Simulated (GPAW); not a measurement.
Pd:

```xyz
1
Lattice="0.0000 1.9465 1.9465 1.9465 0.0000 1.9465 1.9465 1.9465 0.0000" Properties=species:S:1:pos:R:3 pbc="T T T"
Pd    0.0000    0.0000    0.0000
```

| Property | Result |
| --- | --- |
| Program | GPAW 26.7.0 |
| Task | relaxation of cell and atoms |
| Functional | PBEsol |
| Dispersion | D3(BJ) |
| Potentials or basis | PAW data sets generated in the run's folder for this functional |
| Cutoff | 600 eV |
| Basis | pw |
| k mesh | 12 × 12 × 12 |
| Occupations | fermi-dirac, width 0.05 eV |
| Spin | no spin polarisation |

At the start: pressure -9.3 GPa; volume 14.75 Å³/atom.

Question: Where does the relaxation end?

Answer: Over 3 steps the energy falls by 21.0 meV/atom and the volume is 14.08 Å³/atom (-4.6 %); space group Fm-3m (No. 225, to 0.05 Å).

Step by step:
| step | energy change (eV) | largest force (eV/Å) | pressure (GPa) | volume (Å³) |
| --- | --- | --- | --- | --- |
| 1 | 0.0000 | 0.0000 | -9.34 | 14.75 |
| 2 | -0.0200 | 0.0000 | -2.06 | 14.22 |
| 3 | -0.0210 | 0.0000 | 0.19 | 14.08 |

Final structure:
```
Pd
1.0
     0.00000    1.91637    1.91637
     1.91637    0.00000    1.91637
     1.91637    1.91637    0.00000
Pd
1
Direct
  0.00000 0.00000 0.00000
```

Caveat: the real-space grid changes only in steps as the cell moves; pairwise dispersion overbinds metals, which lowers pressure and volume.

The PBEsol+D3(BJ) cell relaxation behind this needed 36 s of wall time on one thread of Arm Neoverse V1. The host was shared with other jobs, which can slow a run.
